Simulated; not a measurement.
## Debugging a calculation of NbAs₂

Intended: NbAs₂, PBEsol, plane waves and PAW. The input:

```yaml
crystal:
  lattice:
    - [4.684, -1.698, 0.0]
    - [4.684, 1.698, 0.0]
    - [-3.83093, 0.0, 6.79326]
  atoms:
    - { symbol: Nb, position: [0.1747656275, 0.1570180155, 0.2128636487] }
    - { symbol: Nb, position: [0.8756327736, 0.8494105867, 0.8300092079] }
    - { symbol: As, position: [0.4081732504, 0.3913843769, 0.1233788151] }
    - { symbol: As, position: [0.5425133123, 0.6437436858, 0.8973005575] }
    - { symbol: As, position: [0.8286248861, 0.9288580932, 0.5046233551] }
    - { symbol: As, position: [0.1721185182, 0.0643459422, 0.5117248476] }
basis:
  ecutwfc: 420
kpoints:
  mp_grid: { grid: [6, 6, 4] }
hamiltonian:
  xc: pbesol
scf:
  occupations: { method: gaussian, width: 0.1 }
output:
  forces: true
  stress: true
  eigenvalues: true
relax:
  adjacent_minimum: "off"
  f_tol: 0.005
  max_steps: 1
  cell: { stress_tol: 0.05 }
```

Command:

```bash
dft run input.yaml --threads 1 --pin off --max-ram 2560MiB --backend cpu --events-out ev --progress --plain --runs-dir out
```

Output, shortened (HF is the Harris–Foulkes energy, dr2 the density residual in eV):

```text
Pseudopotential: Nb, paw, valence charge 13, recommended cutoff 420 eV (normal)
Pseudopotential: As, paw, valence charge 15, recommended cutoff 420 eV (normal)
Crystal: 6 atoms, lattice volume = 108.059 Å³
Basis set: ecut = 420 eV, 2131 PW (Γ), exchange–correlation on 72×72×108 points (8 copies of the dense FFT grid, shifted against one another)
Bands: 52, of which v1, the nominal top of the filled ones, is band 43 counted from 1 (42 counted from 0)
Symmetry: 1 space group operations
Space group: P1 (ITA 1), of the structure as read, at distance tolerance 4.8e-5 Å
k-points: 76 of 144 (time reversal used)
PAW frozen core: Nb, regenerated for the run's functional, and the local potential with it (the file was generated under x = pbe(κ = 0.804, μ = 0.2195), c = pbe(β = 0.0667))
PAW frozen core: As, regenerated for the run's functional, and the local potential with it (the file was generated under x = pbe(κ = 0.804, μ = 0.2195), c = pbe(β = 0.0667))
Initial density: superposition of atomic densities, corrected by the library's trained network
SCF iter   1: HF=-28245.292921 eV  Δρ=5.87e-3  dr2=2.93e-2
SCF iter   2: HF=-28245.289740 eV  Δρ=3.42e-3  dr2=1.06e-2
SCF iter   3: HF=-28245.289183 eV  Δρ=4.06e-4  dr2=1.95e-4
SCF iter   4: HF=-28245.289159 eV  Δρ=1.83e-4  dr2=5.19e-5
   ...
SCF iter   9: HF=-28245.289249 eV  Δρ=9.32e-7  dr2=2.26e-9
SCF iter  10: HF=-28245.289249 eV  Δρ=2.01e-7  dr2=6.99e-11
SCF iter  11: F=-28245.289249 eV  HF=-28245.289249 eV  Δρ=6.93e-8  dr2=8.87e-12
SCF 1 converged in 11 iterations: F = -28245.289249 eV  dr2 = 8.87e-12
relax step   1: F+E_penalty+E_count = -28245.28924871 eV  Δ(F+E_penalty+E_count) = +0.000e0 eV  max|allowed force component| = 2.616e0 eV/Å  Δτ_max = 0.0000 Å  P = +0.166 GPa  Ω = 108.059 Å³  (11 SCF iters, accepted)
Step failed. What follows is not a result of the run: it is the report of the last solve that finished, which converged after 11 SCF iterations.
Free energy (F): -28245.289249 eV
E sigma→0 (E₀):  -28245.286376 eV
Entropy (-TS):   -0.005746 eV (-0.958 meV/atom)
Fermi energy:    14.639371 eV
--- Forces (eV/Å), atoms counted from 1 ---
  atom   1  Nb    -0.96250002     0.90371193    -0.01617192
  atom   2  Nb    -2.53701056     1.30656859    -1.51865592
  atom   3  As     1.66051050    -0.10838282    -0.22776664
  atom   4  As     1.29748598    -1.77205859     0.71941265
  atom   5  As    -2.07495447    -0.57938061    -1.12466721
  atom   6  As     2.61646947     0.24954147     2.16784802
--- Stress (GPa, compression-positive) ---
        5.499670      -4.263548      -1.981603
       -4.263548      -2.806672      -0.220151
       -1.981603      -0.220151      -2.194371
  P = ⅓ Tr σ = 0.1662 GPa (1.662 kbar)
```

Question: Why did this happen?

Answer: The fault is a relaxation cut at too few steps. Forces or stress still stood over their tolerances at the last step allowed. The cure is more steps.

Mended input, as a difference:

```diff
 relax:
-  max_steps: 1
+  max_steps: 100
```

With the mended input the run converges and gives a largest force of 0.002 eV/Å, no gap.

Time of the mended run: 2.3 min on 1 thread of Intel(R) Xeon(R) 6975P-C (Granite Rapids) (shared host), peak memory 0.61 GiB.